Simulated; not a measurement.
Runs of the program on GaP. It takes space group P6_3mc (No. 186, hexagonal). The conventional cell has a = 3.842 Å, b = 3.842 Å, c = 6.333 Å, α = 90.00°, β = 90.00°, γ = 120.00°. Ga (site symmetry 3m) is surrounded by 4 P at 2.36 to 2.37 Å. Around P (site symmetry 3m) lie 4 Ga at 2.36 to 2.37 Å. Measurements of this composition are mostly on another form, of space group No. 216.

```csv
task,level,cell,k mesh,smearing,atoms under strain,points for each segment of the path,gap on the mesh (eV),pressure (GPa)
elastic constants,PBEsol,as given,6 × 6 × 3,fixed,clamped,-,1.27,-0.5
band structure,BLYP,as given,8 × 8 × 4,fermi-dirac 0.05 eV,-,14,(c),(b)
relaxation of cell and atoms,revPBE,relaxed,8 × 8 × 4,fermi-dirac 0.05 eV,-,-,1.30,0.0
elastic constants,LDA,as given,6 × 6 × 3,fixed,relaxed,-,1.19,-2.7
band structure,revPBE,as given,8 × 8 × 4,fermi-dirac 0.05 eV,-,14,1.44,(a)
```

Alike in all rows: potentials or basis built-in PAW; no spin polarisation; cutoff (eV) 420.

Q: Estimate the missing entries.

A: (a) 4.0; (b) 6.3; (c) 1.38.

Caveats: the PAW data sets come from PBE, with cores solved anew for the run's functional, which leaves a small shift of forces and pressure; odd divisions of the mesh miss points on the zone boundary, where band edges often lie, so the gap on the mesh can be too wide (some runs); the plane-wave basis is chosen anew once the cell has moved, so the energies of steps on either side of that aren't comparable (some runs).

A k mesh can miss the band edges, and the runs leave out spin-orbit coupling on Ga.

Runs at the PBE level aren't shown here.

Wall-clock times with 4 atoms in the input: BLYP band structure, 18 s; revPBE cell relaxation, 24 s; revPBE band structure, 26 s; PBEsol elastic-constant run, 40 s; LDA elastic-constant run, 2.4 min. They ran on 2 threads of AMD EPYC (Zen 3). Launch command: `dft run input.yaml --threads 2 --pin off --max-ram 5632MiB --backend cpu --events-out ev --progress --plain --runs-dir out`. Each time covers all that its run computed. The hosts were shared, and the program was a development build.
